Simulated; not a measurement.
## ScCu: how the free axis answers a strain

ScCu, Pm-3m, a = 3.259 Å. The structure is a COD entry; whether it is the stable form wasn't checked. The program: PBE, PAW, 420 eV, Γ-centred 14×14×14 mesh on 2 atoms, Gaussian smearing 0.10 eV; no spin polarisation. Series: biaxial strain in the a-b plane, c and atoms relaxed; x is the strain in per cent. y is the change of c in per cent of 3.259 Å.

| x (%) | y (%) |
| --- | --- |
| -3.0 | 3.37 |
| -2.0 | 2.19 |
| -1.0 | 1.09 |
| 0.0 | 0.00 |
| 1.0 | -1.07 |
| 2.0 | -1.99 |
| 3.0 | ? |

Fit y = c1 x + c2 x² to the other rows, say what c1 measures, and predict the missing y.

Least squares on the rows shown. y = −1.052 x + 0.02393 x². With no stress along c, c1 = −2C12/C11 = -1.052. At x = 3.0 the fit asked for gives -2.94 %. The run gave -2.77 %, so the fit is 0.17 % too low, 2.8 % of the span of the series, against an rms of 0.02 % on the fitted rows. The row lies outside the fitted range. With a term in x³ added, a fit to the same known rows predicts -2.89 %, which recovers part of the miss; the known rows don't hold the rest.

Wall-clock times with 2 atoms in the input, where recorded: PBE single point, 3.5 s; PBE cell relaxation (6 runs), 38 to 39 s each. They ran on one thread (processor not recorded). The times give a sense of scale, and aren't a controlled comparison. The program was a development build.
